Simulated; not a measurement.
# Zr: what the smearing changes

Aim: hold Zr and all else fixed and vary the smearing, to see how far energy and properties move.

Method: DFT, r2SCAN, all-electron LAPW, scalar-relativistic.

3 further runs of the same task are left out: 1 that didn't finish, 2 set aside as unsound or not needed.

## (1) The structure to begin with

It takes space group Im-3m (No. 229, cubic). Conventional cell: a = 3.582 Å, b = 3.582 Å, c = 3.582 Å, α = 90.00°, β = 90.00°, γ = 90.00°. Zr (site symmetry m-3m) is surrounded by 8 Zr at 3.10 Å.

Structure file:

```
Zr
1.0
    -1.79085    1.79085    1.79085
     1.79085   -1.79085    1.79085
     1.79085    1.79085   -1.79085
Zr
1
Direct
  0.00000 0.00000 0.00000
```

The cell is one relaxed in the Materials Project, used as it stands.

## (2) With Fermi–Dirac smearing of 0.01 eV

input.yaml reads:

```yaml
crystal:
  lattice:
    - [-1.7908472709, 1.7908472709, 1.7908472709]
    - [1.7908472709, -1.7908472709, 1.7908472709]
    - [1.7908472709, 1.7908472709, -1.7908472709]
  atoms:
    - { symbol: Zr, position: [0.0, 0.0, 0.0] }
kpoints:
  mp_grid: { grid: [13, 13, 13] }
scf:
  occupations: { method: fermi_dirac, width: 0.01 }
hamiltonian:
  xc: r2scan
  pseudopotentials: { kind: all_electron, lapw: { basis_error: 0.00025 } }
output:
  forces: true
  stress: true
  eigenvalues: true
```

On the command line:

```console
dft run input.yaml --threads 1 --pin off --max-ram 2048MiB --backend cpu --events-out ev --progress --plain --runs-dir out
```

Standard output (excerpt; [...] marks lines left out):

```text
LAPW: plane waves up to 7.432 Å⁻¹, error target 2.5e-4 eV per atom; small_component_spin mean_spin; Zr in spheres of 1.551 Å, 28 of its electrons in bands, Dirac shells []
[...]
Pseudopotentials: kind: all_electron
Pseudopotential: Zr, LAPW, valence charge 28, Koelling and Harmon's equation, gaussian nucleus
Functional definition: r2SCAN
[...]
Crystal: 1 atoms, lattice volume = 22.974 Å³
Basis set: ecut = 210.46190012235937 eV, 141 PW (Γ), exchange–correlation at level 3
Bands: 18, of which v1, the nominal top of the filled ones, is band 14 counted from 1 (13 counted from 0)
Symmetry: 48 space group operations
Space group: Im-3m (ITA 229), of the structure as read, at distance tolerance 2.8e-5 Å
k-points: 84 of 2197
[...]
SCF iter   1: F=—  HF=-97942.339714 eV  |F-HF|=—  |Δ(HF+E_count)|=         —  Δρ=1.61e-2  dr2=5.39e-2  dr2_τ=9.52e-3  ethr=1.90e-4  ⟨swp⟩=3.0  Hψ=9764  notcnv=0
[...]
the basis was enlarged: its passes take 2.6 MiB over the memory plan, 1 of 1 planned eigensolver slots
[...]
SCF iter   6: F=-97942.325202 eV  HF=-97942.325202 eV  |F-HF|=1.42e-8  |Δ(HF+E_count)|=   2.10e-6  Δρ=3.10e-6  dr2=1.27e-9  dr2_τ=5.38e-9  ethr=9.52e-10  ⟨swp⟩=3.0  Hψ=4791  notcnv=0
[...]
SCF converged after 6 iterations
Free energy (F): -97942.325202 eV
[...]
E sigma→0 (E₀):  -97942.324886 eV
Entropy (-TS):   -0.000631 eV (-0.631 meV/atom)
Fermi energy:    15.779404 eV
[...]
--- Forces (eV/Å), atoms counted from 1 ---
  atom   1  Zr     0.00000000    -0.00000000     0.00000000
[...]
--- Stress (GPa, compression-positive) ---
        0.194761       0.000000       0.000000
        0.000000       0.194761       0.000000
        0.000000       0.000000       0.194761
  P = ⅓ Tr σ = 0.1948 GPa (1.948 kbar)
--- Band table (eV; the first three rows and the last of 84) ---
  k-point 0: bands = ["-301.2560", "-301.2560", "-301.2560", "-155.1095", "-155.1095", "-155.1095", "-155.1091", "-155.1091", "-34.4283", "-11.2088", "-11.2088", "-11.2088", "10.0228", "17.0609", "17.0609", "17.0609", "19.6123", "19.6123"]
[...]
```

Wall time 9.7 s (1 thread of Arm Neoverse V1, shared host); peak memory 0.32 GiB.

Read from it: pressure 0.19 GPa; no gap.

## (3) With Gaussian smearing of 0.2 eV

input.yaml, as its differences from that of step 2:

```diff
@@ -10,3 +10,3 @@
 scf:
-  occupations: { method: fermi_dirac, width: 0.01 }
+  occupations: { method: gaussian, width: 0.2 }
 hamiltonian:
```

On the command line:

```console
dft run input.yaml --threads 1 --pin off --max-ram 2048MiB --backend cpu --events-out ev --progress --plain --runs-dir out
```

Standard output (excerpt; [...] marks lines left out):

```text
LAPW: plane waves up to 7.432 Å⁻¹, error target 2.5e-4 eV per atom; small_component_spin mean_spin; Zr in spheres of 1.551 Å, 28 of its electrons in bands, Dirac shells []
[...]
Pseudopotentials: kind: all_electron
Pseudopotential: Zr, LAPW, valence charge 28, Koelling and Harmon's equation, gaussian nucleus
Functional definition: r2SCAN
[...]
Crystal: 1 atoms, lattice volume = 22.974 Å³
Basis set: ecut = 210.46190012235937 eV, 141 PW (Γ), exchange–correlation at level 3
Bands: 18, of which v1, the nominal top of the filled ones, is band 14 counted from 1 (13 counted from 0)
Symmetry: 48 space group operations
Space group: Im-3m (ITA 229), of the structure as read, at distance tolerance 2.8e-5 Å
k-points: 84 of 2197
[...]
SCF iter   1: F=—  HF=-97942.357186 eV  |F-HF|=—  |Δ(HF+E_count)|=         —  Δρ=1.57e-2  dr2=5.10e-2  dr2_τ=9.38e-3  ethr=1.79e-4  ⟨swp⟩=3.0  Hψ=9775  notcnv=0
[...]
SCF iter   7: F=-97942.343855 eV  HF=-97942.343855 eV  |F-HF|=8.18e-8  |Δ(HF+E_count)|=   4.40e-7  Δρ=1.92e-5  dr2=5.98e-8  dr2_τ=4.27e-8  ethr=1.24e-8  ⟨swp⟩=2.2  Hψ=4501  notcnv=0
[...]
SCF converged after 7 iterations
Free energy (F): -97942.343855 eV
[...]
E sigma→0 (E₀):  -97942.325824 eV
Entropy (-TS):   -0.036062 eV (-36.062 meV/atom)
Fermi energy:    15.749800 eV
[...]
--- Forces (eV/Å), atoms counted from 1 ---
  atom   1  Zr     0.00000000    -0.00000000    -0.00000000
[...]
--- Stress (GPa, compression-positive) ---
       -0.047371       0.000000       0.000000
        0.000000      -0.047371       0.000000
        0.000000       0.000000      -0.047371
  P = ⅓ Tr σ = -0.0474 GPa (-0.474 kbar)
--- Band table (eV; the first three rows and the last of 84) ---
  k-point 0: bands = ["-301.2415", "-301.2415", "-301.2415", "-155.0947", "-155.0947", "-155.0947", "-155.0946", "-155.0946", "-34.4131", "-11.1946", "-11.1946", "-11.1946", "10.0224", "17.0637", "17.0637", "17.0637", "19.6238", "19.6238"]
[...]
```

Run time: 10 s. Hardware: 1 thread of Arm Neoverse V1, shared host; peak memory 0.32 GiB.

Read from it: pressure -0.05 GPa; no gap.

## (4) With Fermi–Dirac smearing of 0.28 eV

input.yaml, as its differences from that of step 3:

```diff
@@ -10,3 +10,3 @@
 scf:
-  occupations: { method: gaussian, width: 0.2 }
+  occupations: { method: fermi_dirac, width: 0.28 }
 hamiltonian:
```

On the command line:

```console
dft run input.yaml --threads 1 --pin off --max-ram 2048MiB --backend cpu --events-out ev --progress --plain --runs-dir out
```

Standard output (excerpt; [...] marks lines left out):

```text
LAPW: plane waves up to 7.432 Å⁻¹, error target 2.5e-4 eV per atom; small_component_spin mean_spin; Zr in spheres of 1.551 Å, 28 of its electrons in bands, Dirac shells []
band count auto-derived: 19 (N_el = 28.0; filled up to band 14; 18 by the electrons, moments and atoms)
[...]
Pseudopotentials: kind: all_electron
Pseudopotential: Zr, LAPW, valence charge 28, Koelling and Harmon's equation, gaussian nucleus
Functional definition: r2SCAN
[...]
Crystal: 1 atoms, lattice volume = 22.974 Å³
Basis set: ecut = 210.46190012235937 eV, 141 PW (Γ), exchange–correlation at level 3
Bands: 19, of which v1, the nominal top of the filled ones, is band 14 counted from 1 (13 counted from 0)
Symmetry: 48 space group operations
Space group: Im-3m (ITA 229), of the structure as read, at distance tolerance 2.8e-5 Å
k-points: 84 of 2197
[...]
SCF iter   1: F=—  HF=-97942.562568 eV  |F-HF|=—  |Δ(HF+E_count)|=         —  Δρ=1.57e-2  dr2=5.08e-2  dr2_τ=7.98e-3  ethr=1.79e-4  ⟨swp⟩=3.0  Hψ=10226  notcnv=0
[...]
the basis was enlarged: its passes take 2.2 MiB over the memory plan, 1 of 1 planned eigensolver slots
[...]
SCF iter   7: F=-97942.552662 eV  HF=-97942.552662 eV  |F-HF|=7.76e-8  |Δ(HF+E_count)|=   2.83e-7  Δρ=1.85e-5  dr2=5.54e-8  dr2_τ=3.92e-8  ethr=1.22e-8  ⟨swp⟩=2.1  Hψ=4654  notcnv=0
[...]
SCF converged after 7 iterations
Free energy (F): -97942.552662 eV
[...]
E sigma→0 (E₀):  -97942.339915 eV
Entropy (-TS):   -0.425494 eV (-425.494 meV/atom)
Fermi energy:    15.746150 eV
[...]
--- Forces (eV/Å), atoms counted from 1 ---
  atom   1  Zr     0.00000000    -0.00000000    -0.00000000
[...]
--- Stress (GPa, compression-positive) ---
        1.934904       0.000000      -0.000000
        0.000000       1.934904       0.000000
       -0.000000       0.000000       1.934904
  P = ⅓ Tr σ = 1.9349 GPa (19.349 kbar)
--- Band table (eV; the first three rows and the last of 84) ---
[... band rows left out ...]
[...]
```

Wall time 11 s (1 thread of Arm Neoverse V1, shared host); peak memory 0.33 GiB.

Result: pressure 1.93 GPa; no gap.

## (5) With Methfessel–Paxton smearing of 0.2 eV

input.yaml, as its differences from that of step 4:

```diff
@@ -10,3 +10,3 @@
 scf:
-  occupations: { method: fermi_dirac, width: 0.28 }
+  occupations: { method: methfessel_paxton, width: 0.2 }
 hamiltonian:
```

On the command line:

```console
dft run input.yaml --threads 1 --pin off --max-ram 2048MiB --backend cpu --events-out ev --progress --plain --runs-dir out
```

Standard output (excerpt; [...] marks lines left out):

```text
LAPW: plane waves up to 7.432 Å⁻¹, error target 2.5e-4 eV per atom; small_component_spin mean_spin; Zr in spheres of 1.551 Å, 28 of its electrons in bands, Dirac shells []
[...]
Pseudopotentials: kind: all_electron
Pseudopotential: Zr, LAPW, valence charge 28, Koelling and Harmon's equation, gaussian nucleus
Functional definition: r2SCAN
[...]
Crystal: 1 atoms, lattice volume = 22.974 Å³
Basis set: ecut = 210.46190012235937 eV, 141 PW (Γ), exchange–correlation at level 3
Bands: 18, of which v1, the nominal top of the filled ones, is band 14 counted from 1 (13 counted from 0)
Symmetry: 48 space group operations
Space group: Im-3m (ITA 229), of the structure as read, at distance tolerance 2.8e-5 Å
k-points: 84 of 2197
[...]
SCF iter   1: F=—  HF=-97942.339400 eV  |F-HF|=—  |Δ(HF+E_count)|=         —  Δρ=1.58e-2  dr2=5.13e-2  dr2_τ=9.57e-3  ethr=1.80e-4  ⟨swp⟩=3.0  Hψ=9774  notcnv=0
[...]
SCF converged after 7 iterations
Stability not checked: this state was not tested for a lower state beside it, because cold or Methfessel-Paxton smearing, or corrected tetrahedra, fill the levels in a way that the test cannot read (fill_not_monotonic; see scf.lower_state_search)
Free energy (F): -97942.325700 eV
[...]
E sigma→0 (E₀):  -97942.325926 eV
Entropy (-TS):   0.000905 eV (0.905 meV/atom)
Fermi energy:    15.761961 eV
[...]
--- Forces (eV/Å), atoms counted from 1 ---
  atom   1  Zr     0.00000000    -0.00000000     0.00000000
[...]
--- Stress (GPa, compression-positive) ---
       -0.277892       0.000000       0.000000
        0.000000      -0.277892       0.000000
        0.000000       0.000000      -0.277892
  P = ⅓ Tr σ = -0.2779 GPa (-2.779 kbar)
--- Band table (eV; the first three rows and the last of 84) ---
  k-point 0: bands = ["-301.2441", "-301.2441", "-301.2441", "-155.0973", "-155.0973", "-155.0973", "-155.0971", "-155.0971", "-34.4142", "-11.1957", "-11.1957", "-11.1957", "10.0229", "17.0643", "17.0643", "17.0643", "19.6218", "19.6218"]
[...]
```

Run time: 10 s. Hardware: 1 thread of Arm Neoverse V1, shared host; peak memory 0.32 GiB.

This run gives: pressure -0.28 GPa; no gap.

## (6) With tetrahedron filling

input.yaml, as its differences from that of step 5:

```diff
@@ -10,3 +10,3 @@
 scf:
-  occupations: { method: methfessel_paxton, width: 0.2 }
+  occupations: { method: tetrahedron }
 hamiltonian:
```

On the command line:

```console
dft run input.yaml --threads 1 --pin off --max-ram 2048MiB --backend cpu --events-out ev --progress --plain --runs-dir out
```

Standard output (excerpt; [...] marks lines left out):

```text
Warning: output.forces, output.stress, relax.cell or npt_langevin: where a Kohn–Sham band that disperses or a degenerate level is filled in part under the method tetrahedron, the forces or the stress that this run publishes need not agree with its energy (scf.occupations.method in the [...]
LAPW: plane waves up to 7.432 Å⁻¹, error target 2.5e-4 eV per atom; small_component_spin mean_spin; Zr in spheres of 1.551 Å, 28 of its electrons in bands, Dirac shells []
[...]
Pseudopotentials: kind: all_electron
Pseudopotential: Zr, LAPW, valence charge 28, Koelling and Harmon's equation, gaussian nucleus
Functional definition: r2SCAN
[...]
davidson cushion auto → on  (no smearing: the cushion is to keep the highest requested band from converging to the state above it; pin scf.eigensolver.cushion to override)
Crystal: 1 atoms, lattice volume = 22.974 Å³
Basis set: ecut = 210.46190012235937 eV, 141 PW (Γ), exchange–correlation at level 3
[...]
SCF converged after 7 iterations
Stability not checked: this state was not tested for a lower state beside it, because cold or Methfessel-Paxton smearing, or corrected tetrahedra, fill the levels in a way that the test cannot read (fill_not_monotonic; see scf.lower_state_search)
Free energy (F): -97942.328071 eV
[...]
E sigma→0 (E₀):  -97942.328071 eV
Entropy (-TS):   0.000024 eV (0.024 meV/atom)
Fermi energy:    15.753409 eV
[...]
--- Forces (eV/Å), atoms counted from 1 ---
  atom   1  Zr     0.00000000    -0.00000000     0.00000000
[...]
--- Stress (GPa, compression-positive) ---
       -0.184092      -0.000000       0.000000
       -0.000000      -0.184092      -0.000000
        0.000000      -0.000000      -0.184092
  P = ⅓ Tr σ = -0.1841 GPa (-1.841 kbar)
--- Band table (eV; the first three rows and the last of 84) ---
  k-point 0: bands = ["-301.2465", "-301.2465", "-301.2465", "-155.0998", "-155.0998", "-155.0998", "-155.0996", "-155.0996", "-34.4172", "-11.1985", "-11.1985", "-11.1985", "10.0231", "17.0638", "17.0638", "17.0638", "19.6196", "19.6196"]
[...]
```

Wall time 9.9 s (1 thread of Arm Neoverse V1, shared host); peak memory 0.32 GiB.

## (7) The sweep in one table

```
                            smearing  energy from the first row (meV/atom)  SCF cycles, all passes   time
     Fermi–Dirac smearing of 0.01 eV                                  0.00                       6  9.7 s
         Gaussian smearing of 0.2 eV                                 -0.94                       7   10 s
     Fermi–Dirac smearing of 0.28 eV                                -15.03                       7   11 s
Methfessel–Paxton smearing of 0.2 eV                                 -1.04                       7   10 s
                 tetrahedron filling                                 -3.18                       7  9.9 s
```

Energies are those extrapolated to zero smearing.

## (8) What came out

```
                                                                       quantity                                             value
largest change of energy from «Fermi–Dirac smearing of 0.01 eV» (zero smearing)  -15.0 meV/atom (Fermi–Dirac smearing of 0.28 eV)
                                             pressure, lowest to highest (LAPW)                                 -0.28 to 1.93 GPa
```

**Reading.** Across the runs the energy spans 15.0 meV/atom. The pressure spans 2.21 GPa (LAPW, the tetrahedron run left out, since its derivatives are unreliable).
